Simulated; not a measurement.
# Debugging a calculation of AlNi$_{3}$

Intended: AlNi$_{3}$, PBEsol, plane waves and PAW. The input:

```yaml
crystal:
  lattice:
    - [0.0, 2.8018887551, 2.8018887551]
    - [2.8018887551, 0.0, 2.8018887551]
    - [2.8018887551, 2.8018887551, 0.0]
  atoms:
    - { symbol: Al, position: [0.5, 0.5, 0.5] }
    - { symbol: Ni, position: [0.25, 0.25, 0.25] }
    - { symbol: Ni, position: [0.0, 0.0, 0.0] }
    - { symbol: Ni, position: [0.75, 0.75, 0.75] }
basis:
  ecutwfc: 420
kpoints:
  mp_grid: { grid: [14, 14, 14] }
hamiltonian:
  xc: pbesol
  hubbard: { sites: [{ species: Fe, l: d, u_eff: 4.0 }] }
scf:
  occupations: { method: gaussian, width: 0.1 }
output:
  forces: true
  stress: true
  eigenvalues: true
```

Command:

```bash
dft run input.yaml --threads 1 --pin off --max-ram 2560MiB --backend cpu --events-out ev --progress --plain --runs-dir out
```

The program printed:

```text
Error: inconsistent input (hamiltonian.hubbard.sites[].species, crystal.atoms): hamiltonian.hubbard: Fe is not a species of this cell
```

Task: What is the cause?
A. A Hubbard U on a species that isn't in the cell
B. Fixed occupations on a metal
C. A smearing wider than the gap allows
D. One k-point for a metal
E. Plain mixing at a large step in a long cell

Result: A. The entry names no atom of the cell. The cure is the entry removed.

Fix:

```diff
 hamiltonian:
-  hubbard: { sites: [{ species: Fe, l: d, u_eff: 4.0 }] }
```

The mended run converges, with a pressure of -0.74 GPa, no gap.

The mended run took 8.9 s on 1 thread of Intel(R) Xeon(R) Processor @ 2.70GHz (shared host), peak memory 0.43 GiB.